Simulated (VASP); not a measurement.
# N (P4_2/mnm) in VASP: notebook, part 2 of 2

VASP 6.6.1.

### Step 5. Single point, PBEsol

File INCAR:

```
PREC = Accurate
ENCUT = 400
EDIFF = 1E-6
ISMEAR = 0
SIGMA = 0.05
LREAL = F
LASPH = T
NELM = 100
ALGO = Normal
ISIF = 2
LWAVE = F
LCHARG = F
GGA = PS
ADDGRID = F
```

File KPOINTS:

```
regular mesh
0
Gamma
  3 3 2
```

File POSCAR:

```
N
1.0
    4.0840619700      0.0000000000      0.0000000000
    0.0000000000      4.0840619700      0.0000000000
    0.0000000000      0.0000000000      5.3459132500
N
4
Direct
    0.4042752000      0.5957248000      0.5000000000
    0.0957248000      0.0957248000      0.0000000000
    0.5957248000      0.4042752000      0.5000000000
    0.9042752000      0.9042752000      0.0000000000
```

Potentials or basis: VASP PAW PBE potentials, release 64 (N).

Launch:

```bash
$ cat potpaw_PBE.64/N/POTCAR > POTCAR
$ mpirun -np 1 vasp_std > vasp.out
```

OUTCAR:

```text
PREC = Accurate
   ENCUT = 400
   EDIFF = 1E-6
   ISMEAR = 0
   LREAL = F
   LASPH = T
   NELM = 100
   ISIF = 2
   GGA = PS

 Found      6 irreducible k-points:

 Following reciprocal coordinates:
            Coordinates               Weight
  0.000000  0.000000  0.000000      1.000000
  0.333333  0.000000  0.000000      4.000000
  0.333333  0.333333  0.000000      4.000000
  0.000000  0.000000  0.500000      1.000000
  0.333333  0.000000  0.500000      4.000000
  0.333333  0.333333  0.500000      4.000000
   k-points           NKPTS =      6   k-points in BZ     NKDIM =      6   number of bands    NBANDS=     14
   number of dos      NEDOS =    301   number of ions     NIONS =      4
   total plane-waves  NPLWV =  28224
   dimension x,y,z NGX =    28 NGY =   28 NGZ =   36
   dimension x,y,z NGXF=    56 NGYF=   56 NGZF=   72
   ions per type =               4
   NGX,Y,Z   is equivalent  to a cutoff of  11.40, 11.40, 11.20 a.u.
   NGXF,Y,Z  is equivalent  to a cutoff of  22.80, 22.80, 22.39 a.u.
 SYSTEM =  unknown system
   PREC   = accura    normal or accurate (medium, high low for compatibility)
   ISTART =      0    job   : 0-new  1-cont  2-samecut
   ICHARG =      2    charge: 1-file 2-atom 10-const
   ISPIN  =      1    spin polarized calculation?
   LNONCOLLINEAR =      F non collinear calculations
   LSORBIT =      F    spin-orbit coupling
   LASPH  =      T    aspherical Exc in radial PAW
   ENCUT  =  400.0 eV  29.40 Ry    5.42 a.u.   6.66  6.66  8.72*2*pi/ulx,y,z
   NELM   =    100;   NELMIN=  2; NELMDL= -5     # of ELM steps
   EDIFF  = 0.1E-05   stopping-criterion for ELM
   LREAL  =      F    real-space projection
   EDIFFG = 0.1E-04   stopping-criterion for IOM
   NSW    =      0    number of steps for IOM
   IBRION =     -1    ionic relax: 0-MD 1-quasi-New 2-CG
   NFREE  =      0    steps in history (QN), initial steepest desc. (CG)
   ISIF   =      2    stress and relaxation
   ISYM   =      2    0-nonsym 1-usesym 2-fastsym
   POTIM  = 0.5000    time-step for ionic-motion
   TEBEG  =    0.0;   TEEND  =   0.0 temperature during run
   PSTRESS=    0.0 pullay stress
   NELECT =      20.0000    total number of electrons
   NUPDOWN=      -1.0000    fix difference up-down
   EMIN   =  10.00;   EMAX   =-10.00  energy-range for DOS
   EFERMI =   0.00;   METHOD = LEGACY
   ISMEAR =     0;   SIGMA  =   0.05  broadening in eV -4-tet -1-fermi 0-gaus
[... 23 lines left out ...]
 number of electron      20.0000011 magnetization

 Free energy of the ion-electron system (eV)
  ---------------------------------------------------
  ext. energy  EPLUGINS =         0.00000000
  ---------------------------------------------------
  free energy    TOTEN  =       -34.06234134 eV

  energy without entropy =      -34.06234134  energy(sigma->0) =      -34.06234134

 E-fermi :  -6.1628     XC(G=0):  -6.4931

 val. band max:       -6.4022410227   @ k =   0.3333   0.3333   0.0000
 cond. band min:       0.4675130867   @ k =   0.0000   0.0000   0.0000
 fundamental gap:      6.8697541094
 Fermi energy:        -6.1627560553

 k-point     1 :       0.0000    0.0000    0.0000
  band No.  band energies     occupation
      1     -24.7875      2.00000
      2     -24.7274      2.00000
      3      -9.7230      2.00000
      4      -9.7230      2.00000
      5      -8.4606      2.00000
      6      -7.8909      2.00000
      7      -7.8909      2.00000
      8      -7.7925      2.00000
      9      -7.3670      2.00000
     10      -6.5601      2.00000
     11       0.4675      0.00000
     12       1.3528      0.00000
     13       1.7202      0.00000
     14       1.7202      0.00000
[... 71 lines left out ...]
      1     -24.7385      2.00000
      2     -24.7382      2.00000
      3     -10.0522      2.00000
      4     -10.0098      2.00000
      5      -8.3793      2.00000
      6      -8.2002      2.00000
      7      -8.0579      2.00000
      8      -7.9499      2.00000
      9      -6.4777      2.00000
     10      -6.4555      2.00000
     11       1.2890      0.00000
     12       1.3424      0.00000
     13       1.8872      0.00000
     14       2.0118      0.00000

------------------------ aborting loop because EDIFF is reached ----------------------------------------

  FORCE on cell =-STRESS in cart. coord.  units (eV):
  Direction    XX          YY          ZZ          XY          YZ          ZX
  --------------------------------------------------------------------------------------
  -------------------------------------------------------------------------------------
  Total       -0.5329031     -0.5329031     -1.9114022      0.0000000      0.0000000      0.0000000
  in kB       -9.5752980     -9.5752980    -34.3444135      0.0000000      0.0000000      0.0000000
  external PRESSURE =     -17.8316698 kB  Pullay stress =       0.0000000 kB

 VOLUME and BASIS-vectors are now :
 -----------------------------------------------------------------------------
  energy-cutoff  :      400.00
  volume of cell :       89.17
      direct lattice vectors                 reciprocal lattice vectors
     4.084061970  0.000000000  0.000000000     0.244854267  0.000000000  0.000000000
     0.000000000  4.084061970  0.000000000     0.000000000  0.244854267  0.000000000
     0.000000000  0.000000000  5.345913250     0.000000000  0.000000000  0.187058778

 POSITION                                       TOTAL-FORCE (eV/Angst)
 -----------------------------------------------------------------------------------
      1.65108      2.43298      2.67296        -1.066668      1.066668      0.000000
      0.39095      0.39095      0.00000         1.066668      1.066668      0.000000
      2.43298      1.65108      2.67296         1.066668     -1.066668      0.000000
      3.69312      3.69312      0.00000        -1.066668     -1.066668      0.000000
 -----------------------------------------------------------------------------------
    total drift:                                0.000000      0.000000      0.000000

  FREE ENERGIE OF THE ION-ELECTRON SYSTEM (eV)
  ---------------------------------------------------
  free  energy   TOTEN  =       -34.0623413353 eV

  energy  without entropy=      -34.0623413353  energy(sigma->0) =      -34.06234134
```

OSZICAR:

```text
N       E                     dE             d eps       ncg     rms          rms(c)
DAV:   1     0.995370787027E+02    0.99537E+02   -0.80197E+03   168   0.968E+02
DAV:   2    -0.277701067904E+02   -0.12731E+03   -0.12602E+03   230   0.237E+02
DAV:   3    -0.355422307349E+02   -0.77721E+01   -0.77200E+01   216   0.694E+01
DAV:   4    -0.356052962284E+02   -0.63065E-01   -0.63008E-01   200   0.696E+00
DAV:   5    -0.356059861098E+02   -0.68988E-03   -0.68985E-03   192   0.684E-01    0.112E+01
DAV:   6    -0.343503640532E+02    0.12556E+01   -0.17676E+00   168   0.992E+00    0.653E+00
DAV:   7    -0.340668370599E+02    0.28353E+00   -0.11761E+00   192   0.834E+00    0.175E+00
DAV:   8    -0.340624279934E+02    0.44091E-02   -0.98570E-02   168   0.237E+00    0.275E-01
DAV:   9    -0.340621626385E+02    0.26535E-03   -0.45879E-03   174   0.522E-01    0.120E-01
DAV:  10    -0.340623520950E+02   -0.18946E-03   -0.66755E-04   204   0.212E-01    0.482E-02
DAV:  11    -0.340623395383E+02    0.12557E-04   -0.48586E-05   180   0.651E-02    0.558E-03
DAV:  12    -0.340623407994E+02   -0.12611E-05   -0.65204E-06   180   0.221E-02    0.895E-03
DAV:  13    -0.340623413353E+02   -0.53596E-06   -0.36685E-07    84   0.633E-03
   1 F= -.34062341E+02 E0= -.34062341E+02  d E =-.682248E-12
```

Run time: 5.3 s. Hardware: 1 thread of Intel Xeon Platinum 8259CL at 2.50GHz (Skylake/Cascade Lake), shared host; peak memory 0.15 GiB.

These settings aren't checked as converged: the numbers below hold their error.

Results:

```
Free energy            : -34.0623 eV
Largest force          : 1.508 eV/Å
Band gap on the k mesh : 6.87 eV, indirect (least direct gap 7.03 eV)
```

Caveat: the k mesh is coarse (spacing up to 0.59 Å⁻¹), so the values aren't converged; the cutoff is under 1.25 times the usual one of these potentials, so pressure, stress and relaxed cells hold a basis-set (Pulay) error; the standard files for N, O and F lose accuracy on very short bonds; the PAW data sets were made with another functional, which shifts forces and pressure a little; an odd mesh through Γ misses points on the zone boundary, where band edges often lie.

### Step 6. Single point, PBEsol

INCAR: that of step 5 with these lines changed.

```diff
@@ -1,3 +1,3 @@
 PREC = Accurate
-ENCUT = 400
+ENCUT = 220
 EDIFF = 1E-6
```

File KPOINTS:

```
regular mesh
0
Gamma
  4 4 3
```

POSCAR is that of step 5.

Potentials or basis: VASP PAW PBE potentials, release 64 (N).

Launch:

```bash
$ cat potpaw_PBE.64/N/POTCAR > POTCAR
$ mpirun -np 1 vasp_std > vasp.out
```

OUTCAR:

```text
PREC = Accurate
   ENCUT = 220
   EDIFF = 1E-6
   ISMEAR = 0
   LREAL = F
   LASPH = T
   NELM = 100
   ISIF = 2
   GGA = PS

 Found     12 irreducible k-points:

 Following reciprocal coordinates:
            Coordinates               Weight
  0.000000  0.000000  0.000000      1.000000
  0.250000  0.000000  0.000000      4.000000
  0.500000  0.000000  0.000000      2.000000
  0.250000  0.250000  0.000000      4.000000
  0.500000  0.250000  0.000000      4.000000
[... 181 lines left out ...]

  FORCE on cell =-STRESS in cart. coord.  units (eV):
  Direction    XX          YY          ZZ          XY          YZ          ZX
  --------------------------------------------------------------------------------------
  -------------------------------------------------------------------------------------
  Total      -27.4791374    -27.4791374    -29.2173503      0.0000000      0.0000000      0.0000000
  in kB     -493.7500176   -493.7500176   -524.9825366      0.0000000      0.0000000      0.0000000
  external PRESSURE =    -504.1608572 kB  Pullay stress =       0.0000000 kB

 VOLUME and BASIS-vectors are now :
 -----------------------------------------------------------------------------
  energy-cutoff  :      220.00
  volume of cell :       89.17
      direct lattice vectors                 reciprocal lattice vectors
     4.084061970  0.000000000  0.000000000     0.244854267  0.000000000  0.000000000
     0.000000000  4.084061970  0.000000000     0.000000000  0.244854267  0.000000000
     0.000000000  0.000000000  5.345913250     0.000000000  0.000000000  0.187058778

 POSITION                                       TOTAL-FORCE (eV/Angst)
 -----------------------------------------------------------------------------------
      1.65108      2.43298      2.67296        -0.405019      0.405019     -0.000000
      0.39095      0.39095      0.00000         0.405019      0.405019     -0.000000
      2.43298      1.65108      2.67296         0.405019     -0.405019      0.000000
      3.69312      3.69312      0.00000        -0.405019     -0.405019      0.000000
 -----------------------------------------------------------------------------------
    total drift:                                0.000000      0.000000     -0.000000

  FREE ENERGIE OF THE ION-ELECTRON SYSTEM (eV)
  ---------------------------------------------------
  free  energy   TOTEN  =       -34.4664214756 eV

  energy  without entropy=      -34.4664214756  energy(sigma->0) =      -34.46642148
```

It took 3.9 s on 1 thread of Intel Xeon Platinum 8259CL at 2.50GHz (Skylake/Cascade Lake), shared host; peak memory 0.12 GiB.

The run converged, but a check on its numbers failed (symmetry, net force, bounds or a known fault of this set-up), so they aren't taken as properties of the crystal.

Caveat: the cutoff lies under the usual one of these potentials, so the numbers hold a large basis-set error; the pressure on the cell as given is tens of GPa; the standard files for N, O and F lose accuracy on very short bonds; the PAW data sets were made with another functional, which shifts forces and pressure a little; an odd mesh through Γ misses points on the zone boundary, where band edges often lie.

### Step 7. The reference run

An earlier run on the cell as given: functional PBE; potentials or basis VASP PAW PBE potentials, release 64 (N); cutoff 520 eV; k mesh 7 × 7 × 5; occupations fermi-dirac, width 0.05 eV; no spin polarisation.

- Pressure: 1.8 GPa
- Largest force: 1.072 eV/Å
- Band gap on the k mesh: 6.90 eV, indirect (least direct gap 7.08 eV)
